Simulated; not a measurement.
CrBr2: the effect of functional

CrBr2:

```
Br Cr
1.0
     3.71954   -1.81877    0.00000
     3.71954    1.81877    0.00000
    -0.72197    0.00000    6.42255
Br Cr
2 1
Direct
  0.35423 0.35423 0.76677
  0.64577 0.64577 0.23323
  0.00000 0.00000 0.00000
```

The cell is a database's computed one.

The cell isn't the ideal one: volume scaled by 0.98.

Alike in all runs:

```yaml
Program: an electronic-structure code
Task: single point
Potentials_or_basis: all-electron LAPW, scalar-relativistic
Cutoff: 254 eV (chosen from the basis error)
Basis_error_allowed: 0.002 eV/atom
k_mesh: 8 × 8 × 4
Occupations: fermi-dirac, width 0.05 eV
Spin: collinear spin, ferromagnetic start
Starting_moments: "[0.0, 0.0, 3.0] μB"
```

```tsv
functional	gap on the mesh (eV)	pressure (GPa)	largest force (eV/Å)
LDA	0.28	-3.6	0.45
PBEsol	0.43	-1.7	0.27
r2SCAN	?	?	?
```

**Question.** What does the run with functional r2SCAN give?

**Answer.** gap on the mesh 1.12 eV; pressure 0.1 GPa; largest force 0.06 eV/Å.

Caveats: this functional lacks dispersion, which binds the layers, so the pressure and a relaxed spacing across them are unreliable (some runs).

A k mesh can miss the band edges.

Wall times with 3 atoms in the input: LDA single point, 28 s; PBEsol single point, 33 s; r2SCAN single point, 45 s. They ran on 4 threads of Intel Xeon Platinum 8259CL (Skylake/Cascade Lake). This isn't a like-for-like benchmark. The hosts were shared, and the program was a development build.
